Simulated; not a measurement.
The system is MgSi.

```
Si Mg
1.0
     5.33040   -1.48281    0.00000
     5.33040    1.48281    0.00000
    -1.65271    0.00000    4.48063
Si Mg
2 2
Direct
  0.34752 0.34752 0.15837
  0.65248 0.65248 0.84163
  0.10579 0.10579 0.31405
  0.89421 0.89421 0.68595
```

The cell comes from a database or a generator and needn't be the stable form of this composition.

Base run:

| Item | Value |
| --- | --- |
| Program | unnamed code |
| Functional | r2SCAN |
| Potentials or basis | built-in PAW |
| Cutoff | 500 eV (not typed: the program's choice for these potentials) |
| k mesh | 9 × 9 × 6 |
| Occupations | fermi-dirac, width 0.05 eV |
| Spin | no spin polarisation |

Its results: band gap on the k mesh none (metal or under the smearing width); pressure -0.7 GPa; largest force 0.216 eV/Å.

**Question.** The run is repeated on the same cell with these changes: functional from r2SCAN to LDA; cutoff from 500 eV (not typed: the program's choice for these potentials) to 420 eV (not typed: the program's choice for these potentials). What comes out?

**Answer.** Band gap on the k mesh none (metal or under the smearing width); pressure -2.7 GPa; largest force 0.198 eV/Å.

Caveats: the PAW data sets come from PBE, with cores solved anew for the run's functional, which leaves a small shift of forces and pressure.

Wall times with 4 atoms in the input: LDA band structure, 7.8 s; r2SCAN band structure, 15 s. They ran on 2 threads of Arm Neoverse V2. Launch command: `dft run input.yaml --threads 2 --pin off --max-ram 5632MiB --backend cpu --events-out ev --progress --plain --runs-dir out`. This isn't a like-for-like benchmark. The hosts were shared, so the times are rough. The program was a development build.
